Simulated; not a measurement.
Input of a run:

File input.yaml:

```yaml
crystal:
  lattice:
    - [3.425, 0.0, 0.0]
    - [-1.7125, 2.966137008, 0.0]
    - [0.0, 0.0, 5.34]
  atoms:
    - { symbol: Ni, position: [0.0, 0.0, 0.5], spin: 1.0 }
    - { symbol: Ni, position: [0.0, 0.0, 0.0], spin: 1.0 }
    - { symbol: S, position: [0.6666666667, 0.3333333333, 0.75] }
    - { symbol: S, position: [0.3333333333, 0.6666666667, 0.25] }
hamiltonian:
  xc: pbe
  pseudopotentials: { kind: paw }
magnetization:
  spin_polarized: true
kpoints:
  mp_grid: { grid: [9, 9, 5] }
scf:
  occupations: { method: gaussian, width: 0.025 }
output:
  forces: true
  stress: true
  eigenvalues: true
```

Potentials or basis: built-in PAW.

Run with:

```bash
$ dft run input.yaml --threads 2 --pin off --max-ram 5632MiB --backend cpu --events-out ev --progress --plain --runs-dir out
```

(1) Estimate the band gap on the k mesh.

(2) Predict the net moment.

## Answers

(1) none (metal or under the smearing width).

(2) 0.08 μB per cell.

Caveat: the starting moments weren't kept.

The PBE single point behind this (4 atoms in its input) took 11 s on 2 threads of Intel Xeon at 2.5 GHz (Skylake/Cascade Lake), with a peak memory of 0.43 GiB. The host was shared with other jobs. The program was a development build.
